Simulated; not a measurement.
# Mo

```yaml
crystal:
  lattice:
    - [-1.58381, 1.58381, 1.58381]
    - [1.58381, -1.58381, 1.58381]
    - [1.58381, 1.58381, -1.58381]
  atoms:
    - { symbol: Mo, position: [0.00000, 0.00000, 0.00000] }
```

The cell is the one relaxed in the Materials Project (mp-129), not relaxed further here; entries there can be hypothetical.

The calculation used an electronic-structure code, DFT, r2SCAN, all-electron LAPW, scalar-relativistic.

Settings: a Γ-centred 15×15×15 k mesh, Fermi–Dirac smearing of 0.05 eV, basis error target 1 meV/atom, no spin polarisation.

- Pressure at this cell: -41.6 kbar
- Band gap: none: bands cross the Fermi level, a metal
- Density of states at the Fermi level (0.2 eV bin): 0.51 states/eV per cell
- Volume per atom: 15.89 Å³

Run time: the run behind this needed 9.7 s of wall time on one thread (processor not recorded). The program was a development build.
